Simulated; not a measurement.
# CoCN (R3m): equation of state

Aim: energy against volume of CoCN in PBE, for its equilibrium volume and stiffness.

All numbers are computed with an electronic-structure code; they aren't measurements. Logs are shortened: lines on timing, memory, paths and dates and some standing lists are left out, and cuts for length are marked.

## 1. The crystal as given

Symmetry: R3m, No. 160, trigonal system. Conventional cell: a = 2.804 Å, b = 2.804 Å, c = 10.821 Å, α = 90.00°, β = 90.00°, γ = 120.00°. Co (site symmetry 3m) is surrounded by 3 N at 1.99 Å and 3 C at 2.00 Å. Around N (site symmetry 3m) lie 1 C at 1.27 Å. Around C (site symmetry 3m) lie 1 N at 1.27 Å.

The cell comes from a database or a generator and needn't be the stable form of this composition.

## 2. Single point, PBE, collinear spin, ferromagnetic start, 7.70 Å³/atom (volume scaled by 0.94)

Input file input.yaml:

```yaml
crystal:
  lattice:
    - [1.3733681947, 0.7929144969, 3.5334041227]
    - [-1.3733681947, 0.7929144969, 3.5334041227]
    - [0.0, -1.5858289938, 3.5334041227]
  atoms:
    - { symbol: Co, position: [0.002505, 0.002505, 0.002505], spin: 2.0 }
    - { symbol: "N", position: [0.561834, 0.561834, 0.561834] }
    - { symbol: C, position: [0.44487767, 0.44487767, 0.44487767] }
hamiltonian:
  xc: pbe
  pseudopotentials: { kind: paw }
magnetization:
  spin_polarized: true
kpoints:
  mp_grid: { grid: [11, 11, 11] }
scf:
  occupations: { method: fermi_dirac, width: 0.05 }
output:
  forces: true
  stress: true
  eigenvalues: true
  write_density: true
  write_potential: true
  elf: true
  volumetric_format: npy
```

Potentials or basis: built-in PAW.

On the command line:

```
$ dft run input.yaml --threads 2 --pin off --max-ram 5120MiB --backend cpu --events-out ev --progress --plain --runs-dir out
```

Log:

```text
Warning: RAYON_NUM_THREADS=2 ignored (pool sized by the plan → 2); use --threads N
Engine: dft, aarch64-unknown-linux-gnu
Pseudopotentials: kind: paw
Pseudopotential: Co, paw, valence charge 17, recommended cutoff 420 eV (normal), Co.paw
Pseudopotential: N, paw, valence charge 5, recommended cutoff 420 eV (normal), N.paw
Pseudopotential: C, paw, valence charge 4, recommended cutoff 420 eV (normal), C.paw
Functional definition: PBE
  parameter kappa = 0.804
  parameter beta = 0.06672455060314922
  exchange = pbe_x(kappa = kappa, mu = beta*pi^2/3)
  correlation = pbe_c(beta = beta)
Crystal: 3 atoms, lattice volume = 23.086 Å³
Basis set: ecut = 420 eV, 449 PW (Γ), exchange–correlation on 54×54×54 points (8 copies of the dense FFT grid, shifted against one another)
Bands: 18, of which v1, the nominal top of the filled ones, is band 13 counted from 1 (12 counted from 0)
Symmetry: 6 space group operations
Space group: R3m (ITA 160), of the structure as read, at distance tolerance 2.8e-5 Å
Magnetic group: BNS 160.65 (UNI 1295), of the structure as read, at distance tolerance 2.8e-5 Å
k-points: 146 of 1331 (time reversal used)
Non-local potential: Co, projectors of the file, l = 0: 3, l = 1: 2, l = 2: 3, l = 3: 1
Non-local potential: N, projectors of the file, l = 0: 2, l = 1: 2, l = 2: 1
Non-local potential: C, projectors of the file, l = 0: 2, l = 1: 2, l = 2: 1
PAW form: soft (Blöchl's): semilocal exchange-correlation on the pseudo side does not see the compensation charge
PAW one-centre angular grid: Co, 590 points (default); XC on 64 Gauss nodes
PAW one-centre angular grid: N, 110 points (default); XC on 64 Gauss nodes
PAW one-centre angular grid: C, 110 points (default); XC on 64 Gauss nodes
Initial density: superposition of atomic densities (chi_scale 0.1, normalization cell, long waves kept (reshape's long-wave potential 0.01 eV rms))
Starting moments: Σ|m| = 2 μB on 1 of 3 sites
Initial wavefunctions: pseudopotential atomic-orbital guess
Functional: x = pbe(κ = 0.804, μ = 0.2195149727645171), c = pbe(β = 0.06672455060314922)
SCF iter   1: F=—  HF=-5759.186720 eV  |F-HF|=—  |Δ(HF+E_count)|=         —  Δρ=1.15e-1 (↑1.15e-1 ↓8.69e-2)  dr2=2.13e0  dr2_m=1.55e0  M=0.975 μB ∫|m|=1.021 μB  β_m=0.30  ethr=3.10e-3  ⟨swp⟩=5.6  Hψ=22660  notcnv=0
Mixer restart at iter 1: flushing history
preconditioner: auto → none  [metal: Δε(μ)=0.009 eV  Ē_g=12.540 eV  σ=0.050 eV  W_gap=0.04  n_scr=8 (ndim 8)  ℏωp=32.8 eV  f_vac=0.000  D(μ)=2.58/eV (n_scr^D=28)  sad-step TF]
SCF iter   2: F=—  HF=-5758.978280 eV  |F-HF|=—  |Δ(HF+E_count)|=   2.08e-1  Δρ=1.22e-1 (↑9.94e-2 ↓1.22e-1)  dr2=1.21e0  dr2_m=2.29e0  M=0.540 μB ∫|m|=0.595 μB  β_m=0.65  ethr=3.10e-3  ⟨swp⟩=2.0  Hψ=8895  notcnv=0  defer=5
SCF iter   3: F=—  HF=-5759.685467 eV  |F-HF|=—  |Δ(HF+E_count)|=   7.07e-1  Δρ=9.95e-2 (↑8.42e-2 ↓9.95e-2)  dr2=7.89e-1  dr2_m=1.65e0  M=0.145 μB ∫|m|=0.219 μB  β_m=0.82  ethr=3.10e-3  ⟨swp⟩=3.1  Hψ=10703  notcnv=0  defer=5
SCF iter   4: F=—  HF=-5761.381828 eV  |F-HF|=—  |Δ(HF+E_count)|=    1.70e0  Δρ=1.04e-1 (↑7.67e-2 ↓1.04e-1)  dr2=7.99e0  dr2_m=2.80e-1  M=0.034 μB ∫|m|=0.074 μB  β_m=0.34  ethr=3.03e-3  ⟨swp⟩=3.0  Hψ=12955  notcnv=0  recentre
SCF iter   5: F=—  HF=-5759.818861 eV  |F-HF|=—  |Δ(HF+E_count)|=    1.56e0  Δρ=5.45e-2 (↑5.45e-2 ↓5.07e-2)  dr2=5.14e-2  dr2_m=5.65e-1  M=0.067 μB ∫|m|=0.114 μB  β_m=0.42  ethr=3.03e-3  ⟨swp⟩=3.5  Hψ=11293  notcnv=0  defer=1
SCF iter   6: F=—  HF=-5759.927388 eV  |F-HF|=—  |Δ(HF+E_count)|=   1.09e-1  Δρ=2.84e-2 (↑7.83e-3 ↓2.84e-2)  dr2=1.02e-1  dr2_m=5.93e-2  M=-0.020 μB ∫|m|=0.029 μB  β_m=0.53  ethr=1.98e-4  ⟨swp⟩=2.8  Hψ=13345  notcnv=0
SCF iter   7: F=—  HF=-5759.915588 eV  |F-HF|=—  |Δ(HF+E_count)|=   1.18e-2  Δρ=1.08e-2 (↑6.80e-3 ↓1.08e-2)  dr2=4.24e-3  dr2_m=1.61e-2  M=-0.009 μB ∫|m|=0.014 μB  β_m=0.61  ethr=1.98e-4  ⟨swp⟩=2.0  Hψ=8265  notcnv=0  defer=1
SCF iter   8: F=—  HF=-5759.913984 eV  |F-HF|=—  |Δ(HF+E_count)|=   1.60e-3  Δρ=2.75e-3 (↑1.55e-3 ↓2.75e-3)  dr2=2.58e-4  dr2_m=9.22e-4  M=-0.002 μB ∫|m|=0.004 μB  β_m=0.76  ethr=1.63e-5  ⟨swp⟩=1.6  Hψ=6786  notcnv=0  defer=1
SCF iter   9: F=—  HF=-5759.914163 eV  |F-HF|=—  |Δ(HF+E_count)|=   1.79e-4  Δρ=7.98e-4 (↑7.98e-4 ↓3.94e-4)  dr2=3.44e-5  dr2_m=7.16e-5  M=-0.001 μB ∫|m|=0.001 μB  β_m=0.78  ethr=9.91e-7  ⟨swp⟩=2.5  Hψ=8509  notcnv=0  defer=1
SCF iter  10: F=—  HF=-5759.914172 eV  |F-HF|=—  |Δ(HF+E_count)|=   9.15e-6  Δρ=7.85e-5 (↑7.85e-5 ↓4.44e-5)  dr2=2.09e-6  dr2_m=2.98e-7  M=-0.000 μB ∫|m|=0.000 μB  β_m=0.89  ethr=1.32e-7  ⟨swp⟩=2.3  Hψ=7647  notcnv=0  defer=1
SCF iter  11: F=—  HF=-5759.914173 eV  |F-HF|=—  |Δ(HF+E_count)|=   1.31e-6  Δρ=1.02e-5 (↑1.02e-5 ↓6.63e-6)  dr2=3.25e-8  dr2_m=5.86e-9  M=-0.000 μB ∫|m|=0.000 μB  β_m=0.88  ethr=8.05e-9  ⟨swp⟩=2.4  Hψ=8003  notcnv=0  defer=1
SCF iter  12: F=—  HF=-5759.914173 eV  |F-HF|=—  |Δ(HF+E_count)|=   4.66e-9  Δρ=4.62e-6 (↑1.60e-6 ↓4.62e-6)  dr2=5.92e-9  dr2_m=8.33e-10  M=-0.000 μB ∫|m|=0.000 μB  β_m=0.87  ethr=1.25e-10  ⟨swp⟩=2.1  Hψ=8164  notcnv=0  defer=1
SCF iter  13: F=—  HF=-5759.914173 eV  |F-HF|=—  |Δ(HF+E_count)|=  9.55e-11  Δρ=1.18e-6 (↑1.18e-6 ↓5.57e-7)  dr2=5.62e-10  dr2_m=9.80e-11  M=-0.000 μB ∫|m|=0.000 μB  β_m=0.81  ethr=2.28e-11  ⟨swp⟩=2.1  Hψ=7494  notcnv=0  defer=1
SCF iter  14: F=-5759.914173 eV  HF=-5759.914173 eV  |F-HF|=8.08e-10  |Δ(HF+E_count)|=  6.46e-11  Δρ=1.22e-6 (↑1.22e-6 ↓1.02e-6)  dr2=8.88e-10  dr2_m=1.28e-11  M=0.000 μB ∫|m|=0.000 μB  ethr=2.16e-12  ⟨swp⟩=4.5  Hψ=25610  notcnv=0
SCF 1 converged in 14 iterations: F = -5759.914173 eV  dr2 = 8.88e-10
WARN: the starting moments were not kept: the SCF closed with an absolute magnetisation of 4.2e-6 μB, where they sum to 2 μB in size (1 site). That is at most 0.1 of that sum. Measured as dr2_m measures the in/out step, that magnetisation stands 1.0e-11 eV from none, at or under the dr2_threshold of 1.0e-7 eV: it is no larger than a step whose dr2_m would equal this threshold. The system may hold no moment; this SCF shows only that its start led to no more than that. To try another start: raise the starting moments (crystal.atoms[].spin, magnetization.per_species, magnetization.initial_magnetization, or on a non-collinear deck that types none of these the spinor_matrix: blocks that start its atoms; where the total moment is fixed, keep their sum and leave initial_magnetization as it is; typed ones take the place of any that the run laid by itself, positive ones on a crystal's lanthanoids without a Hubbard term where scf.initial_density.shell_occupations: [] is typed) or, if the notice of its spin-set hold's release reads "site moments contracting" or "site moments show no strong build", lengthen the hold (scf.mixing.spin_hold: { on: { confirm: 4 } }). Each may lead to a state that holds a moment. A second SCF, from the converged charge density, with the starting moments and any scf.initial_density.shell_occupations laid on it anew, would have followed, and was not run: the deck does not ask for one (magnetization.retry_lost_moments is false, the default). To let it run, set magnetization.retry_lost_moments: true and run the deck again, where that key's refused combinations let it; where memory then withholds it, that run's warning says so.
SCF converged after 14 iterations
Magnetization: 0.0000 μB (13.0000 up, 13.0000 down)
Absolute magnetization: 0.0000 μB (∫|ρ↑−ρ↓|, with the PAW one-centre terms)
Spin contamination: 0.0000 ħ² per cell (⟨S²⟩ above its minimum at these occupations)
Per-site moments (μB) at R_I (Å): [(1.550686951529793e-6, 0.8051094572189407), (3.3652350226862284e-7, 0.5114017985148537), (-7.603001972538001e-7, 0.5114017985148537)]
Free energy (F): -5759.914173 eV
Harris-Foulkes:  -5759.914173 eV  (|F-HF|=8.08e-10)
Internal energy: -5759.907072 eV  (E = F + TS)
E sigma→0 (E₀):  -5759.910623 eV
Entropy (-TS):   -0.007101 eV (-2.367 meV/atom)
Fermi energy:    14.946099 eV
--- Per-component energies (eV) ---
  E_band       = -264.332979
  E_kinetic    = 677.660975
  E_local      = -3625.897571  (includes V_loc(G=0)·N_el)
  E_nonlocal   = 528.556234
  E_hartree    = 1504.756573
  E_xc         = -267.362093
  E_vxc        = -341.544406  (∫ρ·V_xc dr)
  E_paw        = -1740.946511  (= ΣΔE_a)
  E_vpaw       = -512.623548  (= ΣTr[D̂ρ^β])
  E_aug_tail   = 0.000208  (compensation charges beyond the density's cutoff)
  E_ewald      = -2836.674886
  E_smearing   = -0.007101  (= −TS)
  E_closure    = 0.000000  (closes the sum)
  Σ components = -5759.914173   (vs F -5759.914173, Δ=0.00e0)
--- Forces (eV/Å), atoms counted from 1 ---
  atom   1  Co     0.00000000     0.00000000     0.00609111
  atom   2  N      0.00000000    -0.00000000     1.28473660
  atom   3  C      0.00000000     0.00000000    -1.29082395
  max |Σ_I F_I| component: 3.75e-6 eV/Å
--- Stress (GPa, compression-positive) ---
       13.085323       0.000000       0.000000
        0.000000      13.085323       0.000000
        0.000000       0.000000      30.248797
  P = ⅓ Tr σ = 18.8065 GPa (188.065 kbar)
--- Band table (eV; the first three rows and the last of 292) ---
  k-point 0 ↑: bands = ["-80.3820", "-43.6868", "-43.6868", "-43.5917", "-5.2033", "5.1530", "6.2512", "11.2135", "11.2135", "12.5488", "12.5488", "13.3453", "13.3917", "13.3917", "21.7871", "21.7871", "25.5392", "26.1028"]
  k-point 1 ↑: bands = ["-80.3811", "-43.6947", "-43.6887", "-43.5905", "-5.0865", "5.1429", "6.3224", "11.0575", "11.0755", "11.9464", "12.3920", "13.3586", "13.7819", "13.8991", "21.2972", "21.4966", "25.8025", "26.7280"]
  k-point 2 ↑: bands = ["-80.3789", "-43.7158", "-43.6938", "-43.5875", "-4.7571", "5.0992", "6.5149", "10.0861", "10.6240", "11.7935", "12.5228", "13.4111", "14.3886", "14.4323", "20.2274", "20.7229", "26.4401", "27.8024"]
  k-point 145 ↓: bands = ["-80.3810", "-43.6947", "-43.6888", "-43.5926", "-4.5736", "1.9615", "9.4438", "9.7610", "10.4881", "12.7518", "13.2762", "13.3316", "15.6584", "15.7028", "19.6206", "19.8167", "22.9554", "27.9051"]
```

Wall time 12 s (2 threads of Arm Neoverse V2, shared host); peak memory 0.43 GiB.

Results:

```yaml
Free_energy: -5759.9142 eV
Pressure: 18.8 GPa
Largest_force: 1.291 eV/Å
Band_gap_on_the_k_mesh: none (metal or under the smearing width)
Net_moment: 0.00 μB per cell
Absolute_moment: 0.00 μB per cell
```

Caveat: the starting moments collapsed, and a magnetic state may lie lower; the pressure holds a Pulay correction of +0.7 GPa for the finite cutoff; forces of over 1 eV/Å show positions far from the minimum, so gaps and moduli don't describe the material at rest; the starting moments weren't kept.

## 3. Single point, PBE, collinear spin, ferromagnetic start, 7.86 Å³/atom (volume scaled by 0.96)

Changes to input.yaml since step 2:

```diff
@@ -2,5 +2,5 @@
   lattice:
-    - [1.3733681947, 0.7929144969, 3.5334041227]
-    - [-1.3733681947, 0.7929144969, 3.5334041227]
-    - [0.0, -1.5858289938, 3.5334041227]
+    - [1.3830401204, 0.7984985858, 3.5582880702]
+    - [-1.3830401204, 0.7984985858, 3.5582880702]
+    - [0.0, -1.5969971716, 3.5582880702]
   atoms:
```

Potentials or basis: built-in PAW.

On the command line:

```
$ dft run input.yaml --threads 2 --pin off --max-ram 5120MiB --backend cpu --events-out ev --progress --plain --runs-dir out
```

It took 11 s on 2 threads of Arm Neoverse V2, shared host; peak memory 0.43 GiB.

Results (log left out):

```yaml
Free_energy: -5759.9603 eV
Pressure: 11.5 GPa
Largest_force: 0.849 eV/Å
Band_gap_on_the_k_mesh: none (metal or under the smearing width)
Net_moment: 0.00 μB per cell
Absolute_moment: 0.00 μB per cell
```

Caveat: the starting moments collapsed, and a magnetic state may lie lower; the pressure holds a Pulay correction of +0.7 GPa for the finite cutoff; the starting moments weren't kept.

## 4. Single point, PBE, collinear spin, ferromagnetic start, 8.02 Å³/atom (volume scaled by 0.98)

Changes to input.yaml since step 3:

```diff
@@ -2,5 +2,5 @@
   lattice:
-    - [1.3830401204, 0.7984985858, 3.5582880702]
-    - [-1.3830401204, 0.7984985858, 3.5582880702]
-    - [0.0, -1.5969971716, 3.5582880702]
+    - [1.3925786295, 0.8040056466, 3.5828287634]
+    - [-1.3925786295, 0.8040056466, 3.5828287634]
+    - [0.0, -1.6080112932, 3.5828287634]
   atoms:
@@ -22,5 +22 @@
   eigenvalues: true
-  write_density: true
-  write_potential: true
-  elf: true
-  volumetric_format: npy
```

On the command line:

```
$ dft run input.yaml --threads 2 --pin off --max-ram 5120MiB --backend cpu --events-out ev --progress --plain --runs-dir out
```

Run time: 9.6 s. Hardware: 2 threads of Arm Neoverse V2, shared host; peak memory 0.43 GiB.

It converged, with:

| Property | Result |
| --- | --- |
| Free energy | -5759.9852 eV |
| Pressure | 4.9 GPa |
| Largest force | 0.432 eV/Å |
| Band gap on the k mesh | none (metal or under the smearing width) |
| Net moment | 0.00 μB per cell |
| Absolute moment | 0.00 μB per cell |

Caveat: the starting moments collapsed, and a magnetic state may lie lower; the pressure holds a Pulay correction of +0.7 GPa for the finite cutoff; the starting moments weren't kept.

## 5. Single point, PBE, collinear spin, ferromagnetic start, 8.19 Å³/atom

Changes to input.yaml since step 4:

```diff
@@ -2,5 +2,5 @@
   lattice:
-    - [1.3925786295, 0.8040056466, 3.5828287634]
-    - [-1.3925786295, 0.8040056466, 3.5828287634]
-    - [0.0, -1.6080112932, 3.5828287634]
+    - [1.40198823, 0.809438282, 3.6070378002]
+    - [-1.40198823, 0.809438282, 3.6070378002]
+    - [0.0, -1.618876564, 3.6070378002]
   atoms:
```

On the command line:

```
$ dft run input.yaml --threads 2 --pin off --max-ram 5120MiB --backend cpu --events-out ev --progress --plain --runs-dir out
```

It took 10 s on 2 threads of Arm Neoverse V2, shared host; peak memory 0.43 GiB.

It converged, with:

```
Free energy            : -5759.9908 eV
Pressure               : -1.1 GPa
Largest force          : 0.038 eV/Å
Band gap on the k mesh : none (metal or under the smearing width)
Net moment             : 0.00 μB per cell
Absolute moment        : 0.00 μB per cell
```

Caveat: the starting moments collapsed, and a magnetic state may lie lower; the pressure holds a Pulay correction of +0.6 GPa for the finite cutoff; the starting moments weren't kept.

## 6. Single point, PBE, collinear spin, ferromagnetic start, 8.35 Å³/atom (volume scaled by 1.02)

Changes to input.yaml since step 5:

```diff
@@ -2,5 +2,5 @@
   lattice:
-    - [1.40198823, 0.809438282, 3.6070378002]
-    - [-1.40198823, 0.809438282, 3.6070378002]
-    - [0.0, -1.618876564, 3.6070378002]
+    - [1.4112731909, 0.8147989566, 3.6309261639]
+    - [-1.4112731909, 0.8147989566, 3.6309261639]
+    - [0.0, -1.6295979133, 3.6309261639]
   atoms:
```

Potentials or basis: built-in PAW.

On the command line:

```
$ dft run input.yaml --threads 2 --pin off --max-ram 5120MiB --backend cpu --events-out ev --progress --plain --runs-dir out
```

Run time: 10 s. Hardware: 2 threads of Arm Neoverse V2, shared host; peak memory 0.43 GiB.

The run converged. Its results:

```
Free energy            : -5759.9791 eV
Pressure               : -6.4 GPa
Largest force          : 0.347 eV/Å
Band gap on the k mesh : none (metal or under the smearing width)
Net moment             : 0.00 μB per cell
Absolute moment        : 0.00 μB per cell
```

Caveat: the starting moments collapsed, and a magnetic state may lie lower; the pressure holds a Pulay correction of +0.6 GPa for the finite cutoff; the starting moments weren't kept.

## 7. Single point, PBE, collinear spin, ferromagnetic start, 8.51 Å³/atom (volume scaled by 1.04)

Changes to input.yaml since step 6:

```diff
@@ -2,5 +2,5 @@
   lattice:
-    - [1.4112731909, 0.8147989566, 3.6309261639]
-    - [-1.4112731909, 0.8147989566, 3.6309261639]
-    - [0.0, -1.6295979133, 3.6309261639]
+    - [1.4204375593, 0.8200900072, 3.6545042672]
+    - [-1.4204375593, 0.8200900072, 3.6545042672]
+    - [0.0, -1.6401800144, 3.6545042672]
   atoms:
```

On the command line:

```
$ dft run input.yaml --threads 2 --pin off --max-ram 5120MiB --backend cpu --events-out ev --progress --plain --runs-dir out
```

Run time: 11 s. Hardware: 2 threads of Arm Neoverse V2, shared host; peak memory 0.43 GiB.

Results (log left out):

```
Free energy            : -5759.9520 eV
Pressure               : -11.2 GPa
Largest force          : 0.703 eV/Å
Band gap on the k mesh : none (metal or under the smearing width)
Net moment             : 0.00 μB per cell
Absolute moment        : 0.00 μB per cell
```

Caveat: the starting moments collapsed, and a magnetic state may lie lower; the pressure holds a Pulay correction of +0.6 GPa for the finite cutoff; the starting moments weren't kept.

## 8. Single point, PBE, collinear spin, ferromagnetic start, 8.68 Å³/atom (volume scaled by 1.06)

Changes to input.yaml since step 7:

```diff
@@ -2,5 +2,5 @@
   lattice:
-    - [1.4204375593, 0.8200900072, 3.6545042672]
-    - [-1.4204375593, 0.8200900072, 3.6545042672]
-    - [0.0, -1.6401800144, 3.6545042672]
+    - [1.4294851762, 0.8253136513, 3.677781992]
+    - [-1.4294851762, 0.8253136513, 3.677781992]
+    - [0.0, -1.6506273026, 3.677781992]
   atoms:
```

On the command line:

```
$ dft run input.yaml --threads 2 --pin off --max-ram 5120MiB --backend cpu --events-out ev --progress --plain --runs-dir out
```

It took 10 s on 2 threads of Arm Neoverse V2, shared host; peak memory 0.43 GiB.

It converged, with:

| Quantity | Value |
| --- | --- |
| Free energy | -5759.9109 eV |
| Pressure | -15.5 GPa |
| Largest force | 1.040 eV/Å |
| Band gap on the k mesh | none (metal or under the smearing width) |
| Net moment | 0.00 μB per cell |
| Absolute moment | 0.00 μB per cell |

Caveat: the starting moments collapsed, and a magnetic state may lie lower; the pressure holds a Pulay correction of +0.6 GPa for the finite cutoff; forces of over 1 eV/Å show positions far from the minimum, so gaps and moduli don't describe the material at rest; the starting moments weren't kept.

## 9. Equation of state, PBE, collinear spin, ferromagnetic start

Potentials or basis: built-in PAW.

This step only gathers the single runs of the series.

Results:

```
Equilibrium volume                        : 8.16 Å³/atom
Bulk modulus at fixed shape and positions : 286 GPa
Pressure derivative of the bulk modulus   : 4.3
```

Energy against volume, from the lowest point:
| volume (Å³/atom) | energy (meV/atom) |
| --- | --- |
| 7.695 | 25.53 |
| 7.859 | 10.16 |
| 8.023 | 1.87 |
| 8.187 | 0.00 |
| 8.350 | 3.90 |
| 8.514 | 12.92 |
| 8.678 | 26.61 |

Caveat: the cell was scaled at fixed shape and fractional positions, which overstates the stiffness of a crystal with free parameters, most of all of layers and chains.
